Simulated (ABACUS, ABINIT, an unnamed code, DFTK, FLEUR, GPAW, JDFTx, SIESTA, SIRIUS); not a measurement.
**Na2S: 9 runs at one level of theory**

```
S Na
1.0
     0.00000    3.27350    3.27350
     3.27350    0.00000    3.27350
     3.27350    3.27350    0.00000
S Na
1 2
Direct
  0.00245 0.99582 0.99954
  0.74286 0.74676 0.75882
  0.26369 0.24206 0.24239
```

Atoms were shifted at random by some hundredths of an Å from the given cell, which wasn't relaxed again for these runs.

Alike in all runs: task single point; functional PBEsol; k mesh 7 × 7 × 7; occupations fermi-dirac, width 0.05 eV; no spin polarisation; no spin-orbit coupling. Pressure is positive in compression and, in plane waves, holds the error of the finite cutoff.

```tsv
program and potentials	plane-wave cutoff (eV)	notes	pressure (GPa)	largest force (eV/Å)	energy over the undisturbed cell (meV/atom)
DFTK, PseudoDojo SR PBEsol 0.4.1 standard (PBEsol)	1197	8 valence electrons an atom on average	-0.54	0.130	-
JDFTx, PseudoDojo-SR-PBEsol-0.4.1-standard with smoothed tails	1197	8 valence electrons an atom on average	-0.53	0.131	1.90
SIRIUS, PseudoDojo 0.4.1 PBEsol standard (scalar relativistic)	1202	8 valence electrons an atom on average	-0.53	0.130	-
ABINIT, PseudoDojo NC SR PBEsol v0.4.1 standard	1197	8 valence electrons an atom on average	-0.53	0.132	1.82
SIESTA, files PseudoDojo sr-pbesol-0.4.1-standard, DZP (energy shift 0.003 Ry; two zetas on semicore shells)	-	atomic basis; 8 valence electrons an atom on average	-0.17	0.143	2.12
unnamed code, all-electron LAPW, scalar-relativistic	-	-	-0.56	0.130	-
GPAW, PAW data sets generated for this functional	800	6.67 valence electrons an atom on average	-0.50	0.132	1.91
ABACUS, PseudoDojo NC SR 0.4.1 PBEsol standard, plane waves	1211	8 valence electrons an atom on average	-0.54	0.131	1.82
FLEUR, all-electron, FLAPW	-	-	-	0.131	1.89
```

Force on atom 3 (Na), eV/Å:

```tsv
program and potentials	x	y	z
DFTK, PseudoDojo SR PBEsol 0.4.1 standard (PBEsol)	0.102	-0.032	-0.074
JDFTx, PseudoDojo-SR-PBEsol-0.4.1-standard with smoothed tails	0.102	-0.033	-0.075
SIRIUS, PseudoDojo 0.4.1 PBEsol standard (scalar relativistic)	0.102	-0.032	-0.074
ABINIT, PseudoDojo NC SR PBEsol v0.4.1 standard	0.101	-0.036	-0.076
SIESTA, files PseudoDojo sr-pbesol-0.4.1-standard, DZP (energy shift 0.003 Ry; two zetas on semicore shells)	0.112	-0.036	-0.082
unnamed code, all-electron LAPW, scalar-relativistic	0.102	-0.033	-0.075
GPAW, PAW data sets generated for this functional	0.103	-0.034	-0.076
ABACUS, PseudoDojo NC SR 0.4.1 PBEsol standard, plane waves	0.101	-0.036	-0.076
FLEUR, all-electron, FLAPW	0.102	-0.033	-0.075
```

The pressure spans -0.56 (unnamed code, all-electron LAPW, scalar-relativistic) to -0.17 GPa (SIESTA, files PseudoDojo sr-pbesol-0.4.1-standard, DZP (energy shift 0.003 Ry; two zetas on semicore shells)), with all-electron results at -0.56. Rows in atomic bases carry the error of their basis and grid, which can be large.

Differences between rows come from potentials, basis sets and numerical settings, since the functional is the same but for its coding. Runs on potential files found faulty are left out.

Cost (inputs of 3 atoms): PBEsol single point in the unnamed code, 14 s on 2 threads. Time covers all that its run computed. The hosts were shared, and the unnamed code was a development build.
